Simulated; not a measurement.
A (100) slab of BP (P6_3mc (No. 186)), 8 planes, outer planes BP (top) and BP (bottom), with 16 atoms (B8P8) in a surface cell of A = 16.769 Å², as cut from the bulk:

```yaml
crystal:
  lattice:
    - [3.17930, 0.00000, 0.00000]
    - [0.00000, 5.27444, 0.00000]
    - [0.00000, 0.00000, 24.17785]
  atoms:
    - { symbol: B, position: [0.00000, 0.99955, 0.31020] }
    - { symbol: P, position: [0.00000, 0.62545, 0.31020] }
    - { symbol: B, position: [0.50000, 0.49955, 0.34816] }
    - { symbol: P, position: [0.50000, 0.12545, 0.34816] }
    - { symbol: B, position: [0.50000, 0.99955, 0.42408] }
    - { symbol: P, position: [0.50000, 0.62545, 0.42408] }
    - { symbol: B, position: [0.00000, 0.49955, 0.46204] }
    - { symbol: P, position: [0.00000, 0.12545, 0.46204] }
    - { symbol: B, position: [0.00000, 0.99955, 0.53796] }
    - { symbol: P, position: [0.00000, 0.62545, 0.53796] }
    - { symbol: B, position: [0.50000, 0.49955, 0.57592] }
    - { symbol: P, position: [0.50000, 0.12545, 0.57592] }
    - { symbol: B, position: [0.50000, 0.99955, 0.65184] }
    - { symbol: P, position: [0.50000, 0.62545, 0.65184] }
    - { symbol: B, position: [0.00000, 0.49955, 0.68980] }
    - { symbol: P, position: [0.00000, 0.12545, 0.68980] }
```

Method: DFT PBEsol, scalar-relativistic, plane waves, PAW. Plane waves to 420 eV, a k mesh through Γ of 8×5×1 on the computed 16-atom cell and Gaussian smearing (0.05 eV); no spin polarisation.

Against the same 16 atoms in the bulk, the slab as cut lies 4.724 eV higher and the relaxed slab 3.508 eV higher.

(1) Work out the surface energy before and after relaxation.

(2) What is the ideal work of this cut, per area?

Answers

(1) The slab has two faces, so γ = (E_slab − N·E_bulk)/(2A), the mean of both. As cut: 4.724/(2 × 16.769) = 0.1409 eV/Å², and 1 eV/Å² = 16.02 J/m², so γ = 2.26 J/m². Relaxed: 3.508/(2 × 16.769) = 0.1046 eV/Å² = 1.68 J/m². Relaxation recovers 26 % of the cost of cutting.

(2) Griffith's ideal work is 2γ: 4.51 J/m² if the new faces stay rigid, 3.35 J/m² if they relax. Other cuts parallel to this plane can cost less. One thickness was run, 8 planes, so γ can still shift with it.

The reference crystal is the wurtzite form of BP, which isn't its usual structure.

Cutting this non-polar face costs 2.26 J/m², and relaxation lowers that to 1.68 J/m². The cut runs through the wider of the two interplanar gaps, so each outermost B and P atom loses one of its four bonds and keeps three. The high cost reflects the short, strongly covalent B–P bonds and their dense packing across the plane.

The 26 % recovered probably comes mainly from the rehybridisation familiar from non-polar III–V surfaces. Charge moves from the boron dangling bond to the phosphorus one, boron flattens towards sp² with an empty p orbital, and phosphorus becomes more pyramidal around a filled lone pair. With equal numbers of B and P on each face, this can satisfy electron counting without adatoms or vacancies. The energies alone fit this picture but don't prove it, as no relaxed positions are given.

The relaxed work of separation is the reversible thermodynamic cost, not a measured fracture toughness, which also includes lattice trapping and plastic dissipation. Reconstructions larger than this surface cell remain untested.

Wall-clock times, where recorded: PBEsol cell relaxation (4 atoms), 7.3 s on 4 threads; PBEsol single point (2 runs, 4 to 16 atoms), 8.1 to 41 s each on 1 to 2 threads; PBEsol relaxation (16 atoms), 3.2 min on 2 threads. They ran on various Arm Neoverse and Intel Xeon processors. Launch command of the longest: `dft run input.yaml --threads 2 --pin off --max-ram 5120MiB --backend cpu --events-out ev --progress --plain --runs-dir out`. This isn't a like-for-like benchmark. The hosts were shared, and the program was a development build.
